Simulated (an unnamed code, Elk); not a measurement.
# Bands of NbN

```xyz
2
Lattice="2.9400 0.0000 0.0000 -1.4700 2.5461 0.0000 0.0000 0.0000 2.7900" Properties=species:S:1:pos:R:3 pbc="T T T"
Nb    0.0000    0.0000    1.3950
N     1.4700    0.8487    0.0000
```

Atom numbers follow the list: Nb1, N2.

The geometry is COD entry 1539262, unchecked; take it as a test cell.

All numbers below come from Elk 11.2.3 with local patches, DFT, PBE, all-electron APW+lo, Dirac cores, scalar-relativistic bands with second-variational spin-orbit coupling.

Numerical set-up: a Γ-centred 11×11×10 k mesh, Fermi–Dirac smearing of 0.0272 eV, R·Kmax = 8 on the mean sphere radius, lmax = 10, no spin polarisation; the unnamed code's LAPW agrees with Elk's plain run of this crystal in finding no gap (where the two part, Elk's levels and gaps are left out); second-variational spin–orbit splittings of p shells run somewhat low.

Points in fractions of the reciprocal vectors of this cell: Γ (0, 0, 0), M (0.5, 0, 0), K (0.333, 0.333, 0), A (0, 0, 0.5), L (0.5, 0, 0.5), H (0.333, 0.333, 0.5). The path joins them by straight lines in the order Γ–M–K–Γ–A–L–H–A–L; legs that retrace an earlier one aren't tabulated. Energies are in eV from the Fermi level.

**Question.** Is there a gap?

**Answer.** None at this level of theory (metallic, semimetallic, or a small gap that the functional closes).

**Question.** List the levels between -5 and 5 eV at the symmetry points.

**Answer.** 
Γ: -4.68 (×2), -4.66 (×2), -4.06 (×2), -2.30 (×2), 3.33 (×2), 3.41 (×2), 3.45 (×2), 3.64 (×2), 3.69 (×2)
M: -4.74 (×2), -3.42 (×2), -2.98 (×2), 2.61 (×2), 3.38 (×2), 4.30 (×2)
K: -4.75, -4.73, -0.12, -0.02, 0.91, 0.96, 1.08, 1.09, 2.37, 2.51
A: -3.90 (×2), -3.87 (×2), -0.37 (×2), -0.23 (×2), 2.69 (×2), 2.87 (×2), 2.90 (×2)
L: 0.27 (×2), 4.11 (×2), 4.32 (×2)
H: -3.24 (×2), -0.22, -0.21, 3.79, 3.90, 4.55, 4.57

Wall times with 2 atoms in the input: unnamed code, 85 s, on one thread (processor not recorded). The unnamed code was a development build.
